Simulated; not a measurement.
# YTl: what the functional changes, part 2 of 2

Aim: hold the geometry of YTl and change the functional (LDA, PBEsol, r²SCAN), with LAPW and PAW, to see how pressure and electronic structure move. Some runs scale the volume too.

Several functionals; a database cell (COD).

## 6. PBEsol, LAPW

input.yaml reads:

```yaml
crystal:
  lattice:
    - [3.751, 0.0, 0.0]
    - [0.0, 3.751, 0.0]
    - [0.0, 0.0, 3.751]
  atoms:
    - { symbol: "Y", position: [0.5, 0.5, 0.5] }
    - { symbol: Tl, position: [0.0, 0.0, 0.0] }
kpoints:
  mp_grid: { grid: [11, 11, 11] }
  band_path:
    path:
      - [0.0, 0.0, 0.0]
      - [0.0, 0.5, 0.0]
      - [0.5, 0.5, 0.0]
      - [0.0, 0.0, 0.0]
      - [0.5, 0.5, 0.5]
      - [0.0, 0.5, 0.0]
      - [0.5, 0.5, 0.5]
      - [0.5, 0.5, 0.0]
    npoints: 5
scf:
  occupations: { method: fermi_dirac, width: 0.08 }
hamiltonian:
  xc: pbesol
  pseudopotentials: { kind: all_electron, lapw: { basis_error: 0.00025 } }
output:
  forces: true
  stress: true
  eigenvalues: true
```

Launch:

```bash
$ dft run input.yaml --threads 1 --pin off --max-ram 2048MiB --backend cpu --events-out ev --progress --plain --runs-dir out
```

The log of the run, shortened:

```text
LAPW: plane waves up to 7.230 Å⁻¹, error target 2.5e-4 eV per atom; small_component_spin mean_spin; Y in spheres of 1.564 Å, 27 of its electrons in bands, Dirac shells []; Tl in spheres of 1.685 Å, 35 of its electrons in bands, Dirac shells []
[...]
Pseudopotentials: kind: all_electron
Pseudopotential: Y, LAPW, valence charge 27, Koelling and Harmon's equation, gaussian nucleus
Pseudopotential: Tl, LAPW, valence charge 35, Koelling and Harmon's equation, gaussian nucleus
Functional definition: PBEsol
[...]
Crystal: 2 atoms, lattice volume = 52.777 Å³
Basis set: ecut = 199.16903573553535 eV, 341 PW (Γ), exchange–correlation at level 2
Bands: 38, of which v1, the nominal top of the filled ones, is band 31 counted from 1 (30 counted from 0)
Symmetry: 48 space group operations
Space group: Pm-3m (ITA 221), of the structure as read, at distance tolerance 3.8e-5 Å
k-points: 56 of 1331
[...]
the basis was enlarged: its passes take 267.8 KiB over the memory plan, 1 of 1 planned eigensolver slots
[...]
SCF iter  10: F=-642694.461349 eV  HF=-642694.461349 eV  |F-HF|=1.40e-8  |Δ(HF+E_count)|=   1.18e-8  Δρ=6.07e-6  dr2=3.18e-8  ethr=2.89e-10  ⟨swp⟩=2.0  Hψ=6429  notcnv=0
[...]
NSCF: frozen V_eff on 36 k-points
SCF converged after 10 iterations
Free energy (F): -642694.461349 eV
[...]
E sigma→0 (E₀):  -642694.447455 eV
Entropy (-TS):   -0.027787 eV (-13.894 meV/atom)
Fermi energy:    15.717884 eV
[...]
--- Forces (eV/Å), atoms counted from 1 ---
  atom   1  Y     -0.00000000     0.00000000     0.00000000
  atom   2  Tl    -0.00000000     0.00000000     0.00000000
[...]
--- Stress (GPa, compression-positive) ---
       -0.781376       0.000000       0.000000
        0.000000      -0.781376       0.000000
        0.000000       0.000000      -0.781376
  P = ⅓ Tr σ = -0.7814 GPa (-7.814 kbar)
--- Band table (eV; the first three rows and the last of 56) ---
[...]
```

Run time: 30 s. Hardware: 1 thread of Arm Neoverse V2, shared host; peak memory 0.42 GiB.

Read from it: pressure -0.78 GPa; no gap.

## 7. PBEsol, PAW

Changes to input.yaml since step 6:

```diff
@@ -25,3 +25,3 @@
   xc: pbesol
-  pseudopotentials: { kind: all_electron, lapw: { basis_error: 0.00025 } }
+  pseudopotentials: { kind: paw }
 output:
@@ -30 +30,2 @@
   eigenvalues: true
+  efg: { contact_densities: true }
```

Launch:

```bash
$ dft run input.yaml --threads 1 --pin off --max-ram 2048MiB --backend cpu --events-out ev --progress --plain --runs-dir out
```

The log of the run, shortened:

```text
Y, Tl: output.efg is read without spin–orbit coupling, which moves field gradients at and beside such atoms by some per cent and up to a factor of two; PAW files take it under magnetization.noncollinear and magnetization.spin_orbit
[...]
Pseudopotentials: kind: paw
Pseudopotential: Y, paw, valence charge 11, recommended cutoff 420 eV (normal)
Pseudopotential: Tl, paw, valence charge 13, recommended cutoff 420 eV (normal)
Functional definition: PBEsol
[...]
Crystal: 2 atoms, lattice volume = 52.777 Å³
Basis set: ecut = 420 eV, 1021 PW (Γ), exchange–correlation on 54×54×54 points (8 copies of the dense FFT grid, shifted against one another)
Bands: 16, of which v1, the nominal top of the filled ones, is band 12 counted from 1 (11 counted from 0)
Symmetry: 48 space group operations
Space group: Pm-3m (ITA 221), of the structure as read, at distance tolerance 3.8e-5 Å
k-points: 56 of 1331
[...]
  atom   1  Y      0.00000000    -0.00000000     0.00000000
  atom   2  Tl     0.00000000    -0.00000000     0.00000000
[...]
--- Stress (GPa, compression-positive) ---
       -0.788001      -0.000000      -0.000000
       -0.000000      -0.788001      -0.000000
        0.000000      -0.000000      -0.788001
  P = ⅓ Tr σ = -0.7880 GPa (-7.880 kbar)
--- PAW observables at the nuclei: V_zz in 10²¹ V/m², potentials from the cell's mean, atoms counted from 1 ---
  atom   1  Y  V_zz =    +0.000000   η = 0.0000   by run symmetry: forbidden
            electrostatic potential = -5718.950756 V   contact ρ = 443150.152628 e/Å³
  atom   2  Tl V_zz =    +0.000000   η = 0.0000   by run symmetry: forbidden
            electrostatic potential = -17135.698694 V   contact ρ = 15264308.517299 e/Å³
--- Band table (eV; the first three rows and the last of 56) ---
  k-point 0: bands = ["-30.9755", "-10.9205", "-10.9205", "-10.9205", "0.2559", "0.2559", "0.5018", "0.5018", "0.5018", "2.9169", "11.8250", "11.8250", "15.0409", "15.0409", "15.0409", "15.4862"]
[...]
```

Run time: 5.4 s. Hardware: 1 thread of Arm Neoverse V2, shared host; peak memory 0.4 GiB.

This run gives: pressure -0.79 GPa; no gap.

## 8. r²SCAN, LAPW

Changes to input.yaml since step 7:

```diff
@@ -24,4 +24,4 @@
 hamiltonian:
-  xc: pbesol
-  pseudopotentials: { kind: paw }
+  xc: r2scan
+  pseudopotentials: { kind: all_electron, lapw: { basis_error: 0.00025 } }
 output:
@@ -30,2 +30 @@
   eigenvalues: true
-  efg: { contact_densities: true }
```

Launch:

```bash
$ dft run input.yaml --threads 1 --pin off --max-ram 2048MiB --backend cpu --events-out ev --progress --plain --runs-dir out
```

The log of the run, shortened:

```text
LAPW: plane waves up to 7.237 Å⁻¹, error target 2.5e-4 eV per atom; small_component_spin mean_spin; Y in spheres of 1.565 Å, 27 of its electrons in bands, Dirac shells []; Tl in spheres of 1.683 Å, 35 of its electrons in bands, Dirac shells []
[...]
Pseudopotentials: kind: all_electron
Pseudopotential: Y, LAPW, valence charge 27, Koelling and Harmon's equation, gaussian nucleus
Pseudopotential: Tl, LAPW, valence charge 35, Koelling and Harmon's equation, gaussian nucleus
Functional definition: r2SCAN
[...]
Crystal: 2 atoms, lattice volume = 52.777 Å³
Basis set: ecut = 199.54584328934192 eV, 341 PW (Γ), exchange–correlation at level 3
Bands: 38, of which v1, the nominal top of the filled ones, is band 31 counted from 1 (30 counted from 0)
Symmetry: 48 space group operations
Space group: Pm-3m (ITA 221), of the structure as read, at distance tolerance 3.8e-5 Å
k-points: 56 of 1331
[...]
the basis was enlarged: its passes take 3.1 MiB over the memory plan, 1 of 1 planned eigensolver slots
[...]
SCF iter  11: F=-642976.600481 eV  HF=-642976.600481 eV  |F-HF|=4.89e-9  |Δ(HF+E_count)|=   7.45e-9  Δρ=5.42e-6  dr2=2.13e-8  dr2_τ=4.81e-9  ethr=1.60e-10  ⟨swp⟩=3.0  Hψ=6587  notcnv=0
[...]
NSCF: frozen V_eff on 36 k-points
SCF converged after 11 iterations
Free energy (F): -642976.600481 eV
[...]
E sigma→0 (E₀):  -642976.587931 eV
Entropy (-TS):   -0.025099 eV (-12.550 meV/atom)
Fermi energy:    15.962222 eV
[...]
--- Forces (eV/Å), atoms counted from 1 ---
  atom   1  Y     -0.00000000    -0.00000000     0.00000000
  atom   2  Tl    -0.00000000    -0.00000000    -0.00000000
[...]
--- Stress (GPa, compression-positive) ---
        1.466729       0.000000       0.000000
        0.000000       1.466729       0.000000
        0.000000       0.000000       1.466729
  P = ⅓ Tr σ = 1.4667 GPa (14.667 kbar)
--- Band table (eV; the first three rows and the last of 56) ---
[...]
```

It took 37 s on 1 thread of Arm Neoverse V2, shared host; peak memory 0.53 GiB.

Read from it: pressure 1.47 GPa; no gap.

## 9. r²SCAN, PAW

Changes to input.yaml since step 8:

```diff
@@ -25,3 +25,3 @@
   xc: r2scan
-  pseudopotentials: { kind: all_electron, lapw: { basis_error: 0.00025 } }
+  pseudopotentials: { kind: paw }
 output:
@@ -30 +30,2 @@
   eigenvalues: true
+  efg: { contact_densities: true }
```

Launch:

```bash
$ dft run input.yaml --threads 1 --pin off --max-ram 2048MiB --backend cpu --events-out ev --progress --plain --runs-dir out
```

The log of the run, shortened:

```text
Y, Tl: output.efg is read without spin–orbit coupling, which moves field gradients at and beside such atoms by some per cent and up to a factor of two; PAW files take it under magnetization.noncollinear and magnetization.spin_orbit
[...]
Pseudopotentials: kind: paw
Pseudopotential: Y, paw, valence charge 11, recommended cutoff 500 eV (meta_gga)
Pseudopotential: Tl, paw, valence charge 13, recommended cutoff 500 eV (meta_gga)
Functional definition: r2SCAN
[...]
Crystal: 2 atoms, lattice volume = 52.777 Å³
Basis set: ecut = 500 eV, 1357 PW (Γ), exchange–correlation on 120×120×120 points (64 copies of the dense FFT grid, shifted against one another)
Bands: 16, of which v1, the nominal top of the filled ones, is band 12 counted from 1 (11 counted from 0)
Symmetry: 48 space group operations
Space group: Pm-3m (ITA 221), of the structure as read, at distance tolerance 3.8e-5 Å
[...]
  atom   1  Y      0.00000000    -0.00000000    -0.00000000
  atom   2  Tl    -0.00000000     0.00000000    -0.00000000
[...]
--- Stress (GPa, compression-positive) ---
        1.460434       0.000000       0.000000
        0.000000       1.460434       0.000000
        0.000000       0.000000       1.460434
  P = ⅓ Tr σ = 1.4604 GPa (14.604 kbar)
--- PAW observables at the nuclei: V_zz in 10²¹ V/m², potentials from the cell's mean, atoms counted from 1 ---
  atom   1  Y  V_zz =    -0.000000   η = 0.0000   by run symmetry: forbidden
            electrostatic potential = -5718.355762 V   contact ρ = 443558.448154 e/Å³
  atom   2  Tl V_zz =    -0.000000   η = 0.0000   by run symmetry: forbidden
            electrostatic potential = -17136.682304 V   contact ρ = 15276868.477492 e/Å³
--- Band table (eV; the first three rows and the last of 56) ---
  k-point 0: bands = ["-32.5605", "-11.8152", "-11.8152", "-11.8152", "-0.1597", "-0.1597", "0.1115", "0.1115", "0.1115", "2.5788", "12.0734", "12.0734", "15.3265", "15.3265", "15.3265", "15.9407"]
[...]
```

Wall time 11 s (1 thread of Arm Neoverse V2, shared host); peak memory 0.5 GiB.

In short: pressure 1.46 GPa; no gap.

## 10. Comparison

| run | pressure (GPa) | SCF cycles, by the record's count |
| --- | --- | --- |
| LDA, LAPW | -2.99 | 10 |
| LDA, PAW | -3.00 | 6 |
| LDA, LAPW, volume × 0.96 | -0.46 | 10 |
| LDA, PAW, volume × 0.96 | -0.48 | 6 |
| PBEsol, LAPW | -0.78 | 10 |
| PBEsol, PAW | -0.79 | 6 |
| r²SCAN, LAPW | 1.47 | 11 |
| r²SCAN, PAW | 1.46 | 7 |

## 11. Outcome

The summary covers parts 1 to 2.

```
                          quantity      value
              pressure, LDA (LAPW)  -2.99 GPa
           pressure, PBEsol (LAPW)  -0.78 GPa
           pressure, r²SCAN (LAPW)   1.47 GPa
pressure, LDA, LAPW, volume × 0.96  -0.46 GPa
```

LAPW pressures run LDA (-3.0 GPa) < PBEsol (-0.8 GPa) < r²SCAN (1.5 GPa); a lower pressure means a smaller equilibrium volume. A straight line through the two LDA volumes puts zero pressure near 25.14 Å³/atom. Over the pairs set side by side here (LDA, LDA, PBEsol, r²SCAN), PAW stays within 0.02 GPa of LAPW. Spin-orbit coupling is left out, though the cell holds Tl; in elements this heavy it can shift bands and gaps by tenths of an eV.
